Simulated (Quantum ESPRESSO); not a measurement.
A calculation with Quantum ESPRESSO 7.5 of LuN (ASE script, Cartesian positions):

Contents of run.py:

```python
import numpy as np
from ase.calculators.espresso import Espresso, EspressoProfile
from ase.io import read

atoms = read('LuN.xyz')

input_data = {
    'control': {'calculation': 'scf', 'prefix': 'pwscf', 'outdir': './tmp', 'tprnfor': True, 'tstress': True, 'disk_io': 'nowf'},
    'system': {'ecutwfc': 60.0, 'ecutrho': 480.0, 'nbnd': 22, 'occupations': 'smearing', 'smearing': 'fd', 'degauss': 0.00367493},
    'electrons': {'conv_thr': 4e-10, 'electron_maxstep': 120, 'mixing_beta': 0.5},
}
pseudopotentials = {'Lu': 'Lu.paw.z_25.atompaw.wentzcovitch.v1.2.upf', 'N': 'N.pbe-n-radius_5.UPF'}
profile = EspressoProfile(command='pw.x', pseudo_dir='pseudo')
dft = Espresso(profile=profile, input_data=input_data, pseudopotentials=pseudopotentials, kpts=(10, 10, 10), koffset=(0, 0, 0))
atoms.calc = dft

print(f'energy {atoms.get_potential_energy():.8f} eV')
print('forces (eV/A)')
print(np.round(atoms.get_forces(), 6))
print('stress (eV/A^3, Voigt)')
print(np.round(atoms.get_stress(), 8))
print(f'Fermi level {dft.get_fermi_level():.4f} eV')
```

LuN.xyz

```xyz
2
Lattice="0.0000000000 2.3830000000 2.3830000000 2.3830000000 0.0000000000 2.3830000000 2.3830000000 2.3830000000 0.0000000000" Properties=species:S:1:pos:R:3 pbc="T T T"
Lu     0.0000000000      0.0000000000      0.0000000000
N      2.3830000000      2.3830000000      2.3830000000
```

Potentials or basis: SSSP 1.3 efficiency PBE.

Run with:

```bash
$ OMP_NUM_THREADS=1 python run.py
```

Question: Write the same calculation in another form: native input, structure typed inline.

Answer: As run:

Contents of pw.in:

```
&CONTROL
  calculation = 'scf'
  prefix = 'pwscf'
  outdir = './tmp'
  pseudo_dir = './pseudo'
  tprnfor = .true.
  tstress = .true.
  disk_io = 'low'
/
&SYSTEM
  ibrav = 0
  nat = 2
  ntyp = 2
  ecutwfc = 60
  ecutrho = 480
  nbnd = 22
  occupations = 'smearing'
  smearing = 'fd'
  degauss = 0.00367493
/
&ELECTRONS
  conv_thr = 4d-10
  electron_maxstep = 120
  mixing_beta = 0.5
/
ATOMIC_SPECIES
Lu   174.9668 Lu.paw.z_25.atompaw.wentzcovitch.v1.2.upf
N     14.0070 N.pbe-n-radius_5.UPF
CELL_PARAMETERS angstrom
   0.0000000000    2.3830000000    2.3830000000
   2.3830000000    0.0000000000    2.3830000000
   2.3830000000    2.3830000000    0.0000000000
ATOMIC_POSITIONS crystal
Lu     0.0000000000    0.0000000000    0.0000000000
N      0.5000000000    0.5000000000    0.5000000000
K_POINTS automatic
10 10 10 0 0 0
```

The input pp_density.in:

```
&INPUTPP
  prefix = 'pwscf'
  outdir = './tmp'
  filplot = 'density.dat'
  plot_num = 0
/
&PLOT
  nfile = 1
  filepp(1) = 'density.dat'
  iflag = 3
  output_format = 6
  fileout = 'density.cube'
/
```

File pp_potential.in:

```
&INPUTPP
  prefix = 'pwscf'
  outdir = './tmp'
  filplot = 'potential.dat'
  plot_num = 11
/
&PLOT
  nfile = 1
  filepp(1) = 'potential.dat'
  iflag = 3
  output_format = 6
  fileout = 'potential.cube'
/
```

Potentials or basis: SSSP 1.3 efficiency PBE.

The run is started by

```console
$ OMP_NUM_THREADS=1 pw.x -in pw.in > pw.out
$ OMP_NUM_THREADS=1 pp.x -in pp_density.in > pp_density.out
$ OMP_NUM_THREADS=1 pp.x -in pp_potential.in > pp_potential.out
```

Both were run:

|  | ASE script, Cartesian positions | native input, structure typed inline |
| --- | --- | --- |
| Pressure | -0.4 GPa | -0.4 GPa |
| Band gap on the k mesh | none (metal or under the smearing width) | none (metal or under the smearing width) |

Keys that steer only the numerical path or the files written may differ.

Of two timed runs behind this (PBE single point; inputs of 2 atoms), the shorter took 49 s of wall time and the longer 54 s, on one thread of Arm Neoverse V1. The hosts were shared with other jobs, which can slow a run.
